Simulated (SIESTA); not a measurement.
The system is SiO2.

```
Si O
1.0
     3.97557    2.29530    2.61654
    -3.97557    2.29530    2.61654
     0.00000   -4.59060    2.61654
Si O
3 6
Direct
  0.28433 0.50000 0.71567
  0.50000 0.71567 0.28433
  0.71567 0.28433 0.50000
  0.33352 0.66648 0.00000
  0.66648 0.00000 0.33352
  0.00000 0.33352 0.66648
  0.69051 0.50000 0.30949
  0.50000 0.30949 0.69051
  0.30949 0.69051 0.50000
```

The cell comes from a database or a generator and needn't be the stable form of this composition.

```yaml
Program: SIESTA 5.4.2
Task: relaxation of cell and atoms
Functional: PBE
Potentials_or_basis: PseudoDojo 0.4 standard (PBE files)
Basis: DZP (energy shift 0.003 Ry)
Grid_cutoff: 800 Ry
Energy_shift: 0.003 Ry
k_mesh: 5 × 5 × 5
Occupations: fermi-dirac, width 0.05 eV
Spin: no spin polarisation
```

At the start: pressure 6.3 GPa; volume 15.92 Å³/atom.

Where does the relaxation end?

Over 12 steps the energy falls by 17.6 meV/atom and the volume is 16.26 Å³/atom (+2.1 %); space group R32 (No. 155, to 0.05 Å).

Step by step:
| step | energy change (eV) | largest force (eV/Å) | pressure (GPa) | volume (Å³) |
| --- | --- | --- | --- | --- |
| 1 | 0.0000 | 0.9079 | 6.33 | 143.26 |
| 2 | -0.0665 | 0.6517 | 4.98 | 143.69 |
| 3 | -0.1443 | 0.1893 | 1.37 | 144.93 |
| 4 | -0.1478 | 0.1486 | 0.99 | 145.12 |
| 5 | -0.1540 | 0.1578 | 0.31 | 145.57 |
| 6 | -0.1565 | 0.0873 | 0.09 | 145.81 |
| 7 | -0.1573 | 0.0331 | 0.12 | 145.90 |
| 8 | -0.1574 | 0.0240 | 0.18 | 145.90 |
| 9 | -0.1575 | 0.0221 | 0.21 | 145.92 |
| 10 | -0.1577 | 0.0451 | 0.23 | 146.00 |
| 11 | -0.1580 | 0.0511 | 0.17 | 146.15 |
| 12 | -0.1582 | 0.0287 | 0.06 | 146.31 |

Final structure:
```cif
data_structure
_symmetry_space_group_name_H-M 'P 1'
_symmetry_Int_Tables_number 1
_cell_length_a 5.3194
_cell_length_b 5.3194
_cell_length_c 5.3194
_cell_angle_alpha 97.472
_cell_angle_beta 97.472
_cell_angle_gamma 97.472
_cell_volume 146.31
loop_
_atom_site_label
_atom_site_type_symbol
_atom_site_fract_x
_atom_site_fract_y
_atom_site_fract_z
_atom_site_occupancy
Si1 Si 0.28419 0.50000 0.71581 1
Si2 Si 0.50000 0.71581 0.28419 1
Si3 Si 0.71581 0.28419 0.50000 1
O1 O 0.32730 0.67270 0.00000 1
O2 O 0.67270 0.00000 0.32730 1
O3 O 0.00000 0.32730 0.67270 1
O4 O 0.69490 0.50000 0.30510 1
O5 O 0.50000 0.30510 0.69490 1
O6 O 0.30510 0.69490 0.50000 1
```

Caveat: the basis of atomic orbitals isn't converged, which shifts pressures, moduli and gaps.

The PBE cell relaxation behind this (9 atoms in its input) took 14 min of wall time on one thread of Arm Neoverse V1. The host was shared with other jobs.
